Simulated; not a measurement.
# Cs2SnBr6: one candidate structure

Where does Cs2SnBr6 go from the start given, structure listed in a database for this formula (Fm-3m, No. 225)?

Method: DFT PBE, scalar-relativistic, plane waves, PAW.

## Step 1: Starting point

The structure is cubic, space group Fm-3m (No. 225). Conventional cell: a = 10.986 Å, b = 10.986 Å, c = 10.986 Å, α = 90.00°, β = 90.00°, γ = 90.00°. Cs (site symmetry -43m) is surrounded by 12 Br at 3.89 Å. Around Sn (site symmetry m-3m) lie 6 Br at 2.63 Å. Around Br (site symmetry 4mm) lie 1 Sn at 2.63 Å.

Structure file:

```cif
data_structure
_symmetry_space_group_name_H-M 'Fm-3m'
_symmetry_Int_Tables_number 225
_cell_length_a 10.9863
_cell_length_b 10.9863
_cell_length_c 10.9863
_cell_angle_alpha 90.000
_cell_angle_beta 90.000
_cell_angle_gamma 90.000
_cell_volume 1326.03
loop_
_atom_site_label
_atom_site_type_symbol
_atom_site_symmetry_multiplicity
_atom_site_Wyckoff_symbol
_atom_site_fract_x
_atom_site_fract_y
_atom_site_fract_z
_atom_site_occupancy
Cs1 Cs 8 c 0.25000 0.25000 0.75000 1
Sn1 Sn 4 a 0.00000 0.00000 0.00000 1
Br1 Br 24 e 0.50000 0.00000 0.73935 1
```

## Step 2: Quick check of gap, pressure and forces

File input.yaml:

```yaml
crystal:
  lattice:
    - [0.0, 5.4931416073, 5.4931416073]
    - [5.4931416073, 0.0, 5.4931416073]
    - [5.4931416073, 5.4931416073, 0.0]
  atoms:
    - { symbol: Cs, position: [0.75, 0.75, 0.75] }
    - { symbol: Cs, position: [0.25, 0.25, 0.25] }
    - { symbol: Sn, position: [0.0, 0.0, 0.0] }
    - { symbol: Br, position: [0.23935161, 0.23935161, 0.76064839] }
    - { symbol: Br, position: [0.76064839, 0.76064839, 0.23935161] }
    - { symbol: Br, position: [0.76064839, 0.23935161, 0.23935161] }
    - { symbol: Br, position: [0.23935161, 0.76064839, 0.23935161] }
    - { symbol: Br, position: [0.23935161, 0.76064839, 0.76064839] }
    - { symbol: Br, position: [0.76064839, 0.23935161, 0.76064839] }
basis:
  ecutwfc: 420
kpoints:
  mp_grid: { grid: [4, 4, 4] }
hamiltonian:
  xc: pbe
scf:
  occupations: { method: gaussian, width: 0.1 }
  lower_state_search: "off"
output:
  forces: true
  stress: true
  eigenvalues: true
```

Started as:

```console
$ dft run input.yaml --threads 1 --pin off --max-ram 2560MiB --backend cpu --events-out ev --progress --plain --runs-dir out
```

The program printed:

```text
Warning: RAYON_NUM_THREADS=1 ignored (pool sized by the plan → 1); use --threads N
Engine: dft, x86_64-unknown-linux-gnu
Pseudopotentials: kind: paw
Pseudopotential: Cs, paw, valence charge 9, recommended cutoff 420 eV (normal), Cs.paw
Pseudopotential: Sn, paw, valence charge 14, recommended cutoff 420 eV (normal), Sn.paw
Pseudopotential: Br, paw, valence charge 7, recommended cutoff 420 eV (normal), Br.paw
Functional definition: PBE
  parameter kappa = 0.804
  parameter beta = 0.06672455060314922
  exchange = pbe_x(kappa = kappa, mu = beta*pi^2/3)
  correlation = pbe_c(beta = beta)
Crystal: 9 atoms, lattice volume = 331.507 Å³
Basis set: ecut = 420 eV, 6423 PW (Γ), exchange–correlation on 108×108×108 points (8 copies of the dense FFT grid, shifted against one another)
Bands: 46, of which v1, the nominal top of the filled ones, is band 37 counted from 1 (36 counted from 0)
Symmetry: 48 space group operations
Space group: Fm-3m (ITA 225), of the structure as read, at distance tolerance 6.9e-5 Å
k-points: 8 of 64
Non-local potential: Cs, projectors of the file, l = 0: 3, l = 1: 2, l = 2: 2, l = 3: 2
Non-local potential: Sn, projectors of the file, l = 0: 2, l = 1: 2, l = 2: 2, l = 3: 2
Non-local potential: Br, projectors of the file, l = 0: 2, l = 1: 2, l = 2: 2
PAW form: soft (Blöchl's): semilocal exchange-correlation on the pseudo side does not see the compensation charge
PAW one-centre angular grid: Cs, 194 points (default); XC on 64 Gauss nodes
PAW one-centre angular grid: Sn, 590 points (default); XC on 64 Gauss nodes
PAW one-centre angular grid: Br, 110 points (default); XC on 64 Gauss nodes
Initial density: superposition of atomic densities (neutral atoms: chi_scale 0, normalization atom), corrected by the library's trained network
Initial wavefunctions: pseudopotential atomic-orbital guess
Functional: x = pbe(κ = 0.804, μ = 0.2195149727645171), c = pbe(β = 0.06672455060314922)
SCF iter   1: F=—  HF=-34076.142571 eV  |F-HF|=—  |Δ(HF+E_count)|=         —  Δρ=5.28e-4  dr2=8.17e-4  ethr=1.77e-3  ⟨swp⟩=11.1  Hψ=2046  notcnv=0  defer=8
preconditioner: auto → Resta (q_TF=auto, 2.125 Å⁻¹)  ε∞=3.1  [insulator: Δε(μ)=1.446 eV  Ē_g=10.798 eV  σ=0.100 eV  W_gap=1.00  n_scr=58 (ndim 8)  ℏωp=15.8 eV  f_vac=0.030  D(μ)=0.00/eV (n_scr^D=0)  ε∞_Penn≈3.1]
SCF iter   2: F=—  HF=-34076.148770 eV  |F-HF|=—  |Δ(HF+E_count)|=   6.20e-3  Δρ=3.73e-4  dr2=5.85e-4  ethr=1.10e-6  ⟨swp⟩=3.0  Hψ=1003  notcnv=0  defer=10
SCF iter   3: F=—  HF=-34076.148850 eV  |F-HF|=—  |Δ(HF+E_count)|=   7.94e-5  Δρ=2.24e-4  dr2=1.52e-4  ethr=7.91e-7  ⟨swp⟩=2.4  Hψ=492  notcnv=0  defer=5
automatic band count: iteration 3 solves 45 bands in place of 46: the levels show a gap, and the empty bands left out lie too high to hold charge; the band table lists the bands solved (type scf.n_extra_bands for more)
SCF iter   4: F=—  HF=-34076.149037 eV  |F-HF|=—  |Δ(HF+E_count)|=   1.88e-4  Δρ=4.13e-5  dr2=3.82e-6  ethr=2.06e-7  ⟨swp⟩=2.0  Hψ=642  notcnv=0  defer=5
SCF iter   5: F=—  HF=-34076.148974 eV  |F-HF|=—  |Δ(HF+E_count)|=   6.29e-5  Δρ=2.04e-5  dr2=2.90e-6  ethr=5.17e-9  ⟨swp⟩=2.0  Hψ=626  notcnv=0  defer=5
SCF iter   6: F=—  HF=-34076.148975 eV  |F-HF|=—  |Δ(HF+E_count)|=   3.25e-7  Δρ=9.21e-6  dr2=4.71e-7  ethr=3.92e-9  ⟨swp⟩=2.0  Hψ=410  notcnv=0  defer=5
SCF iter   7: F=-34076.148975 eV  HF=-34076.148975 eV  |F-HF|=1.73e-8  |Δ(HF+E_count)|=   8.00e-9  Δρ=2.23e-6  dr2=2.45e-8  ethr=1.35e-10  ⟨swp⟩=11.0  Hψ=1997  notcnv=0
SCF 1 converged in 7 iterations: F = -34076.148975 eV  dr2 = 2.45e-8
SCF converged after 7 iterations
Free energy (F): -34076.148975 eV
Harris-Foulkes:  -34076.148975 eV  (|F-HF|=1.73e-8)
Internal energy: -34076.148975 eV  (E = F + TS)
E sigma→0 (E₀):  -34076.148975 eV
Fermi energy:    3.227337 eV
--- Per-component energies (eV) ---
  E_band       = -390.761651
  E_kinetic    = 1272.767607
  E_local      = -3718.122014  (includes V_loc(G=0)·N_el)
  E_nonlocal   = 452.093411
  E_hartree    = 1524.026633
  E_xc         = -2316.287725
  E_vxc        = -968.410039  (∫ρ·V_xc dr)
  E_paw        = -27756.741169  (= ΣΔE_a)
  E_vpaw       = -477.144497  (= ΣTr[D̂ρ^β])
  E_aug_tail   = -0.000004  (compensation charges beyond the density's cutoff)
  E_ewald      = -3533.885714
  E_smearing   = -0.000000  (= −TS)
  E_closure    = -0.000000  (closes the sum)
  Σ components = -34076.148975   (vs F -34076.148975, Δ=0.00e0)
--- Forces (eV/Å), atoms counted from 1 ---
  atom   1  Cs     0.00000000     0.00000000    -0.00000000
  atom   2  Cs     0.00000000    -0.00000000     0.00000000
  atom   3  Sn    -0.00000000     0.00000000     0.00000000
  atom   4  Br     0.00000000     0.00000000     0.17715512
  atom   5  Br     0.00000000     0.00000000    -0.17715512
  atom   6  Br     0.17715512    -0.00000000    -0.00000000
  atom   7  Br    -0.00000000     0.17715512     0.00000000
  atom   8  Br    -0.17715512     0.00000000     0.00000000
  atom   9  Br    -0.00000000    -0.17715512    -0.00000000
  max |Σ_I F_I| component: 8.21e-17 eV/Å
--- Stress (GPa, compression-positive) ---
        1.085702      -0.000000      -0.000000
       -0.000000       1.085702      -0.000000
       -0.000000       0.000000       1.085702
  P = ⅓ Tr σ = 1.0857 GPa (10.857 kbar)
--- Band table (eV; the first three rows and the last of 8) ---
  k-point 0: bands = ["-18.3887", "-18.3887", "-18.2951", "-18.2951", "-18.2951", "-16.9922", "-16.9825", "-11.2994", "-10.6737", "-10.6737", "-10.6737", "-10.3399", "-10.3399", "-3.9853", "-3.9433", "-3.9433", "-3.9433", "-3.8565", "-3.8565", "-3.8565", "-0.5301", "-0.5301", "-0.5301", "0.8635", "0.8635", "0.8635", "1.7867", "1.7867", "1.7867", "1.8522", "1.8522", "2.0956", "2.0956", "2.0956", "2.4950", "2.4950", "2.4950", "3.9494", "7.5940", "7.7758", "7.7758", "7.7758", "8.1876", "8.1876", "9.0372"]
  k-point 1: bands = ["-18.3887", "-18.3887", "-18.2951", "-18.2951", "-18.2951", "-16.9905", "-16.9836", "-11.2729", "-10.7195", "-10.6563", "-10.6563", "-10.3619", "-10.3619", "-3.9302", "-3.9161", "-3.9161", "-3.8722", "-3.8528", "-3.8528", "-3.8034", "-0.6734", "-0.4088", "-0.4088", "0.7807", "0.9153", "0.9153", "1.6226", "1.6226", "1.6580", "1.6586", "1.6586", "1.8643", "2.0851", "2.0851", "2.3518", "2.3518", "2.3957", "4.3748", "7.6572", "8.1262", "8.2990", "8.2990", "8.5622", "8.5622", "9.1831"]
  k-point 2: bands = ["-18.3887", "-18.3887", "-18.2951", "-18.2951", "-18.2951", "-16.9868", "-16.9868", "-11.2417", "-10.7698", "-10.6360", "-10.6360", "-10.3869", "-10.3869", "-3.8821", "-3.8714", "-3.8714", "-3.8665", "-3.8665", "-3.8015", "-3.7351", "-0.8111", "-0.2555", "-0.2555", "0.7314", "0.9883", "0.9883", "1.2608", "1.4242", "1.4242", "1.4301", "1.4301", "1.9907", "2.0616", "2.0616", "2.2477", "2.2645", "2.2645", "4.7685", "7.4563", "8.8238", "8.9181", "8.9181", "9.0586", "9.1277", "9.1277"]
  k-point 7: bands = ["-18.3887", "-18.3887", "-18.2951", "-18.2951", "-18.2951", "-16.9866", "-16.9866", "-11.2236", "-10.7030", "-10.6815", "-10.6815", "-10.4179", "-10.3685", "-3.8948", "-3.8425", "-3.8425", "-3.8373", "-3.8077", "-3.8031", "-3.7029", "-0.5052", "-0.4029", "-0.4029", "0.7180", "0.7180", "1.1861", "1.2115", "1.3453", "1.5368", "1.5368", "1.6847", "1.6847", "1.8401", "1.8701", "1.9025", "2.2222", "2.2222", "5.0166", "8.3809", "8.7531", "8.7531", "9.6284", "9.6284", "9.7425", "9.8085"]
```

Wall time 4.9 s (1 thread of Intel Xeon 6975P-C (Granite Rapids), shared host); peak memory 0.6 GiB.

Read-out: pressure 1.1 GPa, largest force 0.18 eV/Å, gap on this mesh 1.45 eV.

(Continued in part 2 of 3.)
